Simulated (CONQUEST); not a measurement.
The system is ZnF2.

```
Zn F
1.0
     3.13380    0.00000    0.00000
     0.00000    4.70480    0.00000
     0.00000    0.00000    4.70480
Zn F
2 4
Direct
  0.51549 0.50940 0.49655
  0.99459 0.00611 0.00343
  0.51529 0.20049 0.18806
  0.98923 0.69951 0.29344
  0.49218 0.79981 0.80125
  0.00567 0.30581 0.70297
```

The cell isn't the ideal one: atoms moved at random, drawn with an rms of 0.05 Å.

Base run:

```yaml
Program: CONQUEST 1.3
Functional: PBE
Potentials_or_basis: PseudoDojo NC PBE, DZP, multi-site functions of range 10 bohr, grid cutoff 150 Ha
k_mesh: 9 × 6 × 6
Occupations: fermi-dirac, width 0.05 eV
Spin: no spin polarisation
```

Its results: band gap on the k mesh 3.71 eV, indirect (least direct gap 3.73 eV); pressure 8.0 GPa; largest force 0.716 eV/Å.

Question: After a change of settings the same cell gave: band gap on the k mesh 3.76 eV, indirect (least direct gap 3.78 eV); pressure 8.0 GPa; largest force 0.728 eV/Å. Which change was it?
A. potentials or basis from PseudoDojo NC PBE, DZP, multi-site functions of range 10 bohr, grid cutoff 150 Ha to PseudoDojo NC PBE, DZP, multi-site functions of range 6.5 bohr, grid cutoff 150 Ha
B. potentials or basis from PseudoDojo NC PBE, DZP, multi-site functions of range 10 bohr, grid cutoff 150 Ha to PseudoDojo NC PBE, DZP, multi-site functions of range 5 bohr, grid cutoff 150 Ha
C. potentials or basis from PseudoDojo NC PBE, DZP, multi-site functions of range 10 bohr, grid cutoff 150 Ha to PseudoDojo NC PBE, DZP, multi-site functions of range 3 bohr, grid cutoff 150 Ha

Answer: A.

Caveats: multi-site functions contract the basis, which raises the energy a little and makes forces and stress less exact; an odd mesh through Γ misses points on the zone boundary, where band edges often lie; the basis of atomic orbitals isn't converged, which shifts pressures, moduli and gaps.

Time and hardware: 6 timed runs behind this (PBE single point) needed 41 s to 5.3 min of wall time each (median 93 s), on one thread of AMD EPYC 9R45 (Zen 5). Launch command: `OMP_NUM_THREADS=1 Conquest`. The hosts were shared, so the times are rough.
